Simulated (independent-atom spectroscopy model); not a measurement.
Calculated: refractive index n = 1 − δ + i β from Henke atomic scattering factors, independent atoms; the tables cover 30 eV to 30 keV.

The intended calculation: TaSnS₂, density 7.371 g/cm³, photon energy 6403.8 eV.

Q: This was typed. What does the program do?

```yaml
formula: Ta2SnS
density: 7.371   # g/cm3
photon_energy: 6403.8   # eV
```

A: It runs and returns δ = 2.964e-05, β = 3.568e-06. The atom counts were typed in reverse order, Ta₂SnS for TaSnS₂. The sound input gives δ = 3.099e-05 and β = 3.596e-06.
